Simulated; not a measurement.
Runs of the program on LaC2. Symmetry: I4/mmm, No. 139, tetragonal system. Conventional cell: a = 3.934 Å, b = 3.934 Å, c = 6.572 Å, α = 90.00°, β = 90.00°, γ = 90.00°. La (site symmetry 4/mmm) is surrounded by 10 C at 2.65 to 2.85 Å. C (site symmetry 4mm) has 1 C at 1.27 Å as nearest neighbours.

```csv
task,level,cell,k mesh,smearing,gap on the mesh (eV),pressure (GPa),relaxed volume (Å³/atom),largest force (eV/Å)
single point,PBE,as given,10 × 10 × 10,gaussian 0.03 eV,none,2.2,-,1.27
relaxation of cell and atoms,revPBE+D3(BJ),relaxed,10 × 10 × 10,fermi-dirac 0.05 eV,-,0.0,(a),-
relaxation of cell and atoms,BLYP+D3(BJ),relaxed,10 × 10 × 10,fermi-dirac 0.05 eV,-,0.0,16.96,-
single point,PBE,as given,10 × 10 × 10,gaussian 0.029 eV,none,2.2,-,1.27
phonons,LDA,as given,7 × 7 × 7,fermi-dirac 0.05 eV,none,-,-,-
```

Alike in all rows: potentials or basis built-in PAW; no spin polarisation; cutoff (eV) 420.

Task: Estimate the missing entries.

Result: (a) 16.64.

Caveats: the PAW data sets come from PBE, with cores solved anew for the run's functional, which leaves a small shift of forces and pressure (some runs); forces of over 1 eV/Å show positions far from the minimum, so gaps and moduli don't describe the material at rest (some runs); the plane-wave basis is chosen anew once the cell has moved, so the energies of steps on either side of that aren't comparable (some runs).

A k mesh can miss the band edges, and the runs leave out spin-orbit coupling on La.

A gap of «none» marks a metal or a gap under the smearing width.

Wall time of the runs: PBE single point (2 runs, 3 atoms), 2.4 to 2.8 s each; BLYP+D3(BJ) cell relaxation (3 atoms), 9.2 s; LDA phonon run, 10 s; revPBE+D3(BJ) cell relaxation (3 atoms), 12 s. They ran on 2 threads of Intel Xeon Platinum 8375C (Ice Lake). The times give a sense of scale, and aren't a controlled comparison. The hosts were shared with other jobs. The program was a development build.
